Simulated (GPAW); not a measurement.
The system is ZrTiN2.

```
Zr Ti N
1.0
     3.15874    0.00000    0.00000
     0.00000    3.15874    0.00000
     0.00000    0.00000    4.45966
Zr Ti N
1 1 2
Direct
  0.00000 0.00000 0.00000
  0.50000 0.50000 0.50000
  0.50000 0.50000 0.00000
  0.00000 0.00000 0.50000
```

The cell comes from a database or a generator and needn't be the stable form of this composition.

Base run:

* Program: GPAW 26.7.0
* Functional: PBEsol
* Potentials or basis: PAW data sets generated in the run's folder for this functional
* Cutoff: 800 eV
* Basis: pw
* k mesh: 7 × 7 × 5
* Occupations: fermi-dirac, width 0.05 eV
* Spin: no spin polarisation
* Hubbard terms: Ti d U = 3 eV

Its results: pressure -9.5 GPa.

Q: The run is repeated on the same cell with these changes: hubbard terms from Ti d U = 3 eV to Ti d U = 1 eV. What comes out?

A: Pressure -10.7 GPa.

Caveats: U without spin polarisation on a metal has little footing.

Not every run made on this cell is shown here.

Time and hardware: of two timed runs behind this (PBEsol+U band structure; inputs of 4 atoms), the shorter needed 1.9 min of wall time and the longer 2 min, on one thread of Arm Neoverse V2. The hosts were shared with other jobs, which can slow a run.
